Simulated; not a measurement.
Wanted: the native input for a run.

```yaml
Task: relaxation of cell and atoms
Functional: r2SCAN
Potentials_or_basis: built-in PAW
Cutoff: "500 eV (not typed: the program's choice for these potentials)"
k_mesh: 10 × 10 × 10
Occupations: fermi-dirac, width 0.05 eV
Spin: no spin polarisation
Target_pressure_GPa: 0
```

The system is TaAl3.

```xyz
4
Lattice="-1.9206 1.9206 4.2701 1.9206 -1.9206 4.2701 1.9206 1.9206 -4.2701" Properties=species:S:1:pos:R:3 pbc="T T T"
Ta    0.0000    0.0000    4.2701
Al    1.9206    0.0000    2.1351
Al    0.0000    1.9206    2.1351
Al    0.0000    0.0000    0.0000
```

One way to write it, as run:

input.yaml

```yaml
crystal:
  lattice:
    - [-1.9206, 1.9206, 4.2701]
    - [1.9206, -1.9206, 4.2701]
    - [1.9206, 1.9206, -4.2701]
  atoms:
    - { symbol: Ta, position: [0.5, 0.5, 0.0] }
    - { symbol: Al, position: [0.25, 0.75, 0.5] }
    - { symbol: Al, position: [0.75, 0.25, 0.5] }
    - { symbol: Al, position: [0.0, 0.0, 0.0] }
hamiltonian:
  xc: r2scan
  pseudopotentials: { kind: paw }
kpoints:
  mp_grid: { grid: [10, 10, 10] }
scf:
  occupations: { method: fermi_dirac, width: 0.05 }
output:
  forces: true
  stress: true
  eigenvalues: true
relax:
  f_tol: 0.01
  max_steps: 40
  cell: { stress_tol: 0.05 }
```

Potentials or basis: built-in PAW.

Launch:

```sh
$ dft run input.yaml --threads 2 --pin off --max-ram 5632MiB --backend cpu --events-out ev --progress --plain --runs-dir out
```

Results of the run:

| Property | Result |
| --- | --- |
| Relaxed volume | 15.64 Å³/atom |
| Relaxed cell | a = 5.044 Å, b = 5.044 Å, c = 5.044 Å, α = 135.30°, β = 135.30°, γ = 65.06° |
| Space group after relaxing (to 0.05 Å) | I4/mmm (No. 139) |
| Energy gained by relaxing | 0.4 meV/atom |
| Ionic steps | 3 |
| Pressure after relaxing | 0.0 GPa |
| Band gap on the k mesh | none (metal or under the smearing width) |

Caveat: the plane-wave basis is chosen anew once the cell has moved, so the energies of steps on either side of that aren't comparable; the PAW data sets come from PBE, with cores solved anew for the run's functional, which leaves a small shift of forces and pressure.

Run time: 25 s on 2 threads of Arm Neoverse V2 (shared host), peak memory 0.71 GiB.
